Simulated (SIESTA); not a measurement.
**Cd3Pt4 in SIESTA: the effect of pseudo set**

The system is Cd3Pt4, a slab with vacuum.

```
CELL_PARAMETERS angstrom
2.98546 0.00000 0.00000
0.00000 2.98546 0.00000
0.00000 0.00000 26.53816
ATOMIC_POSITIONS crystal
Pt 0.50000 0.50000 0.28261
Cd 0.00000 0.00000 0.35507
Pt 0.50000 0.50000 0.42754
Cd 0.00000 0.00000 0.50000
Pt 0.50000 0.50000 0.57246
Cd 0.00000 0.00000 0.64493
Pt 0.50000 0.50000 0.71739
```

Alike in all runs:

| Item | Value |
| --- | --- |
| Program | SIESTA 5.4.2 |
| Task | band structure |
| Functional | PBE |
| Basis | DZP (energy shift 0.003 Ry; two zetas on semicore shells) |
| Grid cutoff | 800 Ry |
| Energy shift | 0.003 Ry |
| k mesh | 9 × 9 × 1 |
| Occupations | fermi-dirac, width 0.05 eV |
| Spin | no spin polarisation |

```csv
pseudo set,largest force (eV/Å)
PseudoDojo 0.4 standard,0.43
PseudoDojo 0.4 stringent,0.46
PseudoDojo 0.5 standard,0.43
SG15 1.2,?
SPMS 1.0,0.48
unnamed-code NC,0.34
```

**Question.** What does the run with pseudo set SG15 1.2 give?

**Answer.** Largest force 0.51 eV/Å.

Cost: 6 timed runs behind this (PBE band structure; inputs of 7 atoms) took 75 s to 2.1 min of wall time each (median 2 min), on one thread of Arm Neoverse V2. Launch command of the longest: `siesta Cd3Pt4.fdf > Cd3Pt4.out 2>&1`. The hosts were shared, so the times are rough.
